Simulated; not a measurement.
## YbInAu under changes of volume

One of the cells (23.064 Å³/atom); the others are scaled copies at fixed shape and fractional positions:

```
CELL_PARAMETERS angstrom
7.71270 0.00000 0.00000
-3.85635 6.67939 0.00000
0.00000 0.00000 4.02940
ATOMIC_POSITIONS crystal
Au 0.66667 0.33333 0.00000
Au 0.33333 0.66667 0.00000
Au 0.00000 0.00000 0.50000
Yb 0.00000 0.40685 0.50000
Yb 0.59315 0.59315 0.50000
Yb 0.40685 0.00000 0.50000
In 0.00000 0.74160 0.00000
In 0.25840 0.25840 0.00000
In 0.74160 0.00000 0.00000
```

- Program: an electronic-structure code
- Functional: PBE
- Potentials or basis: built-in PAW
- Cutoff: 420 eV (not typed: the program's choice for these potentials)
- k mesh: 4 × 4 × 7
- Occupations: fermi-dirac, width 0.05 eV
- Spin: collinear spin, ferromagnetic start
- Starting moments: [0.0, 0.0, 0.0, 1.0, 1.0, 1.0, 0.0, 0.0, 0.0] μB

| volume (Å³/atom) | energy over the lowest point (meV/atom) | pressure (GPa) | largest force (eV/Å) |
| --- | --- | --- | --- |
| 21.680 | 47.57 | 7.8 | 0.141 |
| 22.142 | 28.26 | 5.7 | 0.113 |
| 22.603 | 14.44 | 3.9 | 0.088 |
| 23.064 | ? | ? | ? |
| 23.526 | 0.83 | 0.9 | 0.044 |
| 23.987 | 0.00 | -0.3 | 0.027 |
| 24.448 | 2.55 | -1.4 | 0.034 |

Task: What does the run at 23.064 Å³/atom give?

Result: Energy over the lowest point 5.48 meV/atom; pressure 2.4 GPa; largest force 0.065 eV/Å.

Worked out: A Birch-Murnaghan fit of order 3 (a polynomial in V^(-2/3)) to the other rows has its minimum at 23.86 Å³/atom with B0 = V·E''(V) = 63 GPa and B' = 5.2 at fixed shape and positions, which overstates the stiffness. It gives 5.49 meV/atom at 23.064 Å³/atom, against the run's 5.48, and -dE/dV = 2.3 GPa, against 2.4.

Energies are extrapolated to zero smearing.

Caveats: without U or exact exchange the f levels are misplaced, which can shift volumes; the starting moments weren't kept.

Cost: 7 timed runs behind this (PBE single point; inputs of 9 atoms) took 39 to 47 s of wall time each (median 45 s), on 4 threads of Arm Neoverse V1. Launch command: `dft run input.yaml --threads 4 --pin off --max-ram 11264MiB --backend cpu --events-out ev --progress --plain --runs-dir out`. The hosts were shared with other jobs. The program was a development build.
